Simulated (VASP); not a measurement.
# GaAs in VASP: one cell, several levels of theory

Aim: gap, levels, forces and stress of zincblende GaAs at fixed geometry. Runs: PBE, r2SCAN, LDA, PBEsol.

The runs shown are made with VASP 6.6.1. PAW datasets, plane waves. Spin-unpolarised throughout; all numbers are computed.

### 1 The structure to begin with

The cell comes from an earlier relaxation with r2SCAN in another program.

Space group F-43m (No. 216), cubic; a = 5.666 Å in the conventional setting, 22.74 Å³ an atom. Near Ga stand 4 As at 2.45 Å; near As stand 4 Ga at 2.45 Å.

Structure file:

```xyz
2
Lattice="0.0000 2.8331 2.8331 2.8331 0.0000 2.8331 2.8331 2.8331 0.0000" Properties=species:S:1:pos:R:3 pbc="T T T"
Ga    0.0000    0.0000    0.0000
As    1.4165    1.4165    1.4165
```

### 2 Single point with PBE

INCAR

```
ENCUT = 520.000000
SIGMA = 0.020000
EDIFF = 1.00e-07
GGA = PE
PREC = Accurate
IBRION = -1
ISIF = 2
ISMEAR = -1
NBANDS = 16
NELM = 120
NSW = 0
LASPH = .TRUE.
LCHARG = .FALSE.
LWAVE = .FALSE.
LREAL = .FALSE.
```

KPOINTS

```
KPOINTS created by Atomic Simulation Environment
0
Gamma
8 8 8
0 0 0
```

KPOINTS_OPT

```
special points
6
Reciprocal
0.0000000000 0.0000000000 0.0000000000 1
0.5000000000 0.0000000000 0.5000000000 1
0.5000000000 0.2500000000 0.7500000000 1
0.3750000000 0.3750000000 0.7500000000 1
0.5000000000 0.5000000000 0.5000000000 1
0.6250000000 0.2500000000 0.6250000000 1
```

POSCAR

```
Ga As
 1.0000000000000000
    -0.0000000000000000    2.8330850953310862    2.8330850953310862
     2.8330850953310862    0.0000000000000000    2.8330850953310862
     2.8330850953310862    2.8330850953310862    0.0000000000000000
 Ga  As
   1   1
Cartesian
  0.0000000000000000  0.0000000000000000 -0.0000000000000000
  1.4165425476655431  1.4165425476655431  1.4165425476655431
```

The run uses the recommended PBE PAW datasets (18 valence electrons a neutral cell).

Command:

```console
> mpirun -np 1 vasp_std
```

### 3 r2SCAN at this geometry

INCAR

```
ENCUT = 520.000000
SIGMA = 0.010000
EDIFF = 1.00e-07
ALGO = Normal
METAGGA = R2SCAN
PREC = Accurate
IBRION = -1
ISIF = 2
ISMEAR = 0
NBANDS = 16
NELM = 120
NSW = 0
LASPH = .TRUE.
LCHARG = .FALSE.
LWAVE = .FALSE.
LREAL = .FALSE.
```

KPOINTS is that of step 2.

KPOINTS_OPT is that of step 2.

POSCAR is that of step 2.

### 4 LDA at this geometry

Changes to INCAR since step 3:

```diff
@@ -3,4 +3,3 @@
 EDIFF = 1.00e-07
-ALGO = Normal
-METAGGA = R2SCAN
+GGA = CA
 PREC = Accurate
```

KPOINTS is that of step 3.

KPOINTS_OPT is that of step 3.

POSCAR is that of step 3.

The run uses the recommended LDA PAW datasets (18 valence electrons a neutral cell).

### 5 PBEsol

Changes to INCAR since step 4:

```diff
@@ -3,3 +3,3 @@
 EDIFF = 1.00e-07
-GGA = CA
+GGA = PS
 PREC = Accurate
```

KPOINTS is that of step 4.

KPOINTS_OPT is that of step 4.

POSCAR is that of step 4.

Potentials: the recommended PBE PAW datasets, 18 valence electrons in the neutral cell.

**Question.** What will these runs give? Wanted: for each run, gap; pressure.

As calculated:

```
 level  gap (eV)  pressure (GPa)
   PBE      0.47            2.96
r2SCAN      0.94            0.12
   LDA      0.28           -2.06
PBEsol      0.41           -0.13
```

**Reading.** The gap spans 0.28 eV (LDA) to 0.94 eV (r2SCAN). A measured gap is 1.418 eV (direct; 300 K; “Evidence of valence band perturbations in GaAsN/GaAs(001): A combined variable-angle spectroscopic ellipsometry and modulated photoreflectance investigation”, 2008, arxiv:0805.2212). The misses are: PBE -0.95, r2SCAN -0.47, LDA -1.14, PBEsol -1.01 eV; r2SCAN comes nearest. 3 values of this kind are on record (1.412 to 1.51 eV); this one was drawn at random. The calculation is for fixed nuclei; the measurement holds lattice motion too. The pressure is highest with PBE (3.0 GPa) and lowest with LDA (-2.1 GPa), which orders the cells that they would relax to.

**Sources of the measured values.**

From “Evidence of valence band perturbations in GaAsN/GaAs(001): A combined variable-angle spectroscopic ellipsometry and modulated photoreflectance investigation”, 2008, arxiv:0805.2212, for a bulk crystal of GaAs at 300 K: band gap 1.418 ± 0.005 eV (direct).
